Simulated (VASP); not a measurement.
CrBr2:

```
Br Cr
1.0
     3.74467   -1.83106    0.00000
     3.74467    1.83106    0.00000
    -0.72685    0.00000    6.46595
Br Cr
2 1
Direct
  0.35423 0.35423 0.76677
  0.64577 0.64577 0.23323
  0.00000 0.00000 0.00000
```

The cell is a database's computed one.

```yaml
Program: VASP 6.6.1
Task: relaxation of cell and atoms
Functional: LDA
Potentials_or_basis: VASP PAW LDA potentials, release 64 (Br, Cr_pv)
Cutoff: 600 eV
k_mesh: 6 × 6 × 3
Occupations: fermi-dirac, width 0.05 eV
Spin: collinear spin, ferromagnetic start
Starting_moments: "[0.0, 0.0, 3.0] μB"
```

At the start: pressure -4.2 GPa; volume 29.56 Å³/atom.

**Question.** How do energy, volume and symmetry change on relaxing?

**Answer.** Over 34 steps the energy falls by 68.6 meV/atom and the volume is 23.25 Å³/atom (-21.4 %); space group C2/m (No. 12, to 0.05 Å); moment 4.00 μB per cell.

Step by step:
```csv
step,energy change (eV),largest force (eV/Å),pressure (GPa),volume (Å³)
1,0.0000,0.5748,-4.20,88.67
2,-0.0847,0.6826,2.01,79.09
3,-0.1133,0.2228,-0.43,82.04
4,-0.1299,0.1861,-0.40,80.72
5,-0.1634,0.1140,-0.01,76.82
6,-0.1582,0.2989,2.27,69.08
7,-0.1705,0.1682,0.90,72.93
8,-0.1826,0.0554,-0.65,73.43
9,-0.1827,0.0803,-0.85,73.49
10,-0.1948,0.0439,-0.55,72.12
11,-0.2002,0.1104,0.49,69.93
12,-0.2011,0.0814,0.09,70.65
13,-0.2012,0.0869,0.18,70.50
14,-0.2022,0.0509,-0.03,70.35
15,-0.2022,0.0514,-0.01,70.35
16,-0.2030,0.0402,-0.04,70.33
17,-0.2039,0.0192,-0.12,70.28
18,-0.2041,0.0396,0.20,69.85
19,-0.2042,0.0303,0.13,69.95
20,-0.2045,0.0279,0.11,69.93
21,-0.2052,0.0234,0.04,69.85
22,-0.2048,0.0240,-0.05,69.68
23,-0.2054,0.0218,0.03,69.80
24,-0.2055,0.0202,-0.09,69.88
25,-0.2056,0.0261,-0.17,69.94
26,-0.2056,0.0246,-0.16,69.92
27,-0.2057,0.0201,-0.11,69.86
28,-0.2058,0.0110,-0.01,69.73
29,-0.2058,0.0131,-0.03,69.76
30,-0.2058,0.0172,-0.09,69.81
31,-0.2058,0.0142,-0.04,69.77
32,-0.2058,0.0140,-0.06,69.77
33,-0.2058,0.0137,-0.05,69.76
34,-0.2058,0.0092,-0.03,69.74
```

Final structure:
```
CELL_PARAMETERS angstrom
3.18666 -1.84134 0.18119
3.18666 1.84134 0.18119
-0.29965 0.00000 5.92545
ATOMIC_POSITIONS crystal
Br 0.33484 0.33484 0.75368
Br 0.66516 0.66516 0.24632
Cr 0.00000 0.00000 0.00000
```

Caveat: the volume moved by over 15 % at a fixed basis, so the end points are rough.

Timing: the LDA cell relaxation behind this (3 atoms in its input) took 22 min of wall time on one MPI rank of Intel Xeon 6975P-C (Granite Rapids). The command was `mpirun -np 1 vasp_std > vasp.out`. The host was shared with other jobs, which can slow a run.
